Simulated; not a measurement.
The system is MgCu2.

```
Cu Mg
1.0
     0.00000    3.51050    3.51050
     3.51050    0.00000    3.51050
     3.51050    3.51050    0.00000
Cu Mg
4 2
Cartesian
  2.6329 0.8776 2.6329
  2.6329 2.6329 0.8776
  0.8776 2.6329 2.6329
  0.8776 0.8776 0.8776
  5.2657 5.2657 5.2657
  3.5105 3.5105 3.5105
```

* Program: an electronic-structure code
* Task: relaxation of cell and atoms
* Functional: PBEsol
* Potentials or basis: built-in PAW
* Cutoff: 420 eV (not typed: the program's choice for these potentials)
* k mesh: 5 × 5 × 5
* Occupations: fermi-dirac, width 0.05 eV
* Spin: no spin polarisation

At the start: volume 14.42 Å³/atom.

**Question.** How do energy, volume and symmetry change on relaxing?

**Answer.** It ends after 5 steps and the volume is 13.96 Å³/atom (-3.2 %); space group Fd-3m (No. 227, to 0.05 Å).

The path:
| step | energy change (eV) | largest force (eV/Å) | volume (Å³) |
| --- | --- | --- | --- |
| 1 | 0.0000 | 0.0000 | 86.52 |
| 2 | -0.0256 | 0.0000 | 84.61 |
| 3 | -0.0287 | 0.0000 | 83.71 |
| 4 | -0.0287 | 0.0000 | 83.76 |
| 5 | -0.0275 | 0.0000 | 83.76 |

Final structure:
```
CELL_PARAMETERS angstrom
0.00000 3.47271 3.47271
3.47271 0.00000 3.47271
3.47271 3.47271 0.00000
ATOMIC_POSITIONS crystal
Cu 0.12500 0.62500 0.12500
Cu 0.12500 0.12500 0.62500
Cu 0.62500 0.12500 0.12500
Cu 0.12500 0.12500 0.12500
Mg 0.75000 0.75000 0.75000
Mg 0.50000 0.50000 0.50000
```

Caveat: the plane-wave basis is chosen anew once the cell has moved, so the energies of steps on either side of that aren't comparable; the PAW data sets come from PBE, with cores solved anew for the run's functional, which leaves a small shift of forces and pressure.

Timing: the PBEsol cell relaxation behind this (6 atoms in its input) took 7.9 s on 2 threads of Arm Neoverse V2, with a peak memory of 0.4 GiB. Command: `dft run input.yaml --threads 2 --pin off --max-ram 5632MiB --backend cpu --events-out ev --progress --plain --runs-dir out`. The host was shared, so the time is rough. The program was a development build.
